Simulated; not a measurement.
**ZrS₃: hydrostatic pressure series**

The calculation used an electronic-structure code, DFT r2SCAN, scalar-relativistic, plane waves, PAW. (500 eV cutoff, 6×8×4 k-mesh, Gaussian smearing of 0.02 eV, no spin polarisation)

Reference structure (relaxed):

```xyz
8
Lattice="5.1851 0.0000 -0.0020 0.0000 3.6497 0.0000 -1.1932 0.0000 9.1698" Properties=species:S:1:pos:R:3 pbc="T T T"
Zr    0.7000    2.7373    5.9670
Zr    3.2918    0.9124    3.2008
S     4.3213    2.7373    1.6275
S    -0.3295    0.9124    7.5403
S     0.6992    0.9124    4.1006
S     3.2926    2.7373    5.0673
S     1.7374    0.9124    7.5337
S     2.2544    2.7373    1.6341
```

Cell and atoms are relaxed at each pressure within the symmetry of the start, at zero temperature, so transitions that lower the symmetry aren't seen. The k-mesh given is that at zero pressure and may differ at others. Gaps are generalised Kohn–Sham gaps over the whole zone.

Problem. Give the structure at 1 GPa.

Solution.
```xyz
8
Lattice="5.1501 0.0000 0.0080 0.0000 3.6372 0.0000 -1.1676 0.0000 8.9613" Properties=species:S:1:pos:R:3 pbc="T T T"
Zr    0.7009    2.7279    5.8643
Zr    3.2815    0.9093    3.1049
S     4.3054    2.7279    1.5273
S    -0.3230    0.9093    7.4420
S     0.7033    0.9093    3.9971
S     3.2791    2.7279    4.9721
S     1.7433    0.9093    7.4200
S     2.2391    2.7279    1.5492
```
Symmetry: P2_1/m, No. 11, monoclinic system. The conventional cell has a = 5.150 Å, b = 3.637 Å, c = 9.037 Å, α = 90.00°, β = 97.33°, γ = 90.00°. Around Zr (site symmetry m) lie 8 S at 2.61 to 2.73 Å. S (site symmetry m) is surrounded by 1 S at 2.07 Å. S (site symmetry m) is surrounded by 4 Zr at 2.61 to 2.73 Å. S (site symmetry m) is surrounded by 1 S at 2.07 Å.

Timing: 9 of the runs behind this (inputs of 8 atoms) took 46 s to 2.5 min of wall time each (median 1.8 min), on 2 threads of Arm Neoverse V2 or Intel Xeon 6975P-C (Granite Rapids). For example: r2SCAN cell relaxation, 2.5 min. Launch command: `dft run input.yaml --threads 2 --pin off --max-ram 5120MiB --backend cpu --events-out ev --progress --plain --runs-dir out`. The hosts were shared, and the program was a development build.
